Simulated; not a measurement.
GdSF

Computed with an electronic-structure code (plane waves, PAW, 420 eV cutoff): PBE+U (U_eff = 6 eV on Gd 4f), scalar-relativistic, collinear spin, 6×6×4 k-mesh, Gaussian smearing of 0.05 eV. The datasets are the program's generated set soft_2.

```
CELL_PARAMETERS angstrom
3.85398 0.00000 0.00000
0.00000 3.85398 0.00000
0.00000 0.00000 6.93195
ATOMIC_POSITIONS crystal
Gd 0.50000 0.00000 0.23049
Gd 0.00000 0.50000 0.76951
S 0.50000 0.00000 0.64449
S 0.00000 0.50000 0.35551
F 0.00000 0.00000 0.00000
F 0.50000 0.50000 0.00000
```

The chain of runs began from a cell as deposited in COD, expanded in volume.

The geometry is fixed. Moments are started on Gd in several ways. Signs follow the order of those atoms.

The starts:
- ferromagnetic
- no spin polarisation
- antiferromagnetic in the cell, signs +-

Q: Which start ends lowest?

A: Lowest, alike within 0.5 meV/atom: ferromagnetic; antiferromagnetic in the cell, signs +-.

| start | largest typed moment (μB) | ΔE (meV/atom) | gap on the mesh (eV) | P (GPa) | final spin moments (μB) |
| --- | --- | --- | --- | --- | --- |
| ferromagnetic | 7.62* | 0.0 | 1.04 | 0.0 | Gd 6.93; S -0.05 |
| no spin polarisation | 0.00 | 3580.7 | metal | -0.6 | none |
| antiferromagnetic in the cell, signs +- | 7.00* | 0.3 | 1.31 | 0.1 | Gd 6.93, -6.93 |

A star marks runs that didn't start from the typed moments alone: they went on from the state of an earlier run.

One antiparallel order alone stands against the parallel one, so the ranking is far from complete.

The row without spin polarisation prices the pairing of the open shell's electrons, in one of several fillings that the shell can take under U, not a magnetic ordering energy.

Only orders that fit these small cells were tried, so the real crystal's order may be another.

Hund's first rule gives Gd³⁺ with 7 f electrons 7 unpaired spins, a spin moment of 7 μB; the run has 6.93 μB on Gd (atomic spheres) and 7.04 f electrons on orthogonalised orbitals. The moment is close to the ion's, so in this run the shell is localised and nearly fully polarised.

Spin–orbit coupling is left out. Site moments are of spin, integrated over atomic spheres.

Timing: 5 of the runs behind this (inputs of 6 atoms) took 5.7 to 41 s of wall time each (median 12 s), on 4 threads of Arm Neoverse V1. Among them: PBE+U single point (3 runs), 5.7 to 12 s each; PBE+U fixed-volume relaxation, 32 s. Launch command: `dft run input.yaml --threads 4 --pin off --max-ram 8192MiB --backend cpu --events-out ev --progress --plain --runs-dir out`. The times give a sense of scale, and aren't a controlled comparison. The hosts were shared, and the program was a development build.
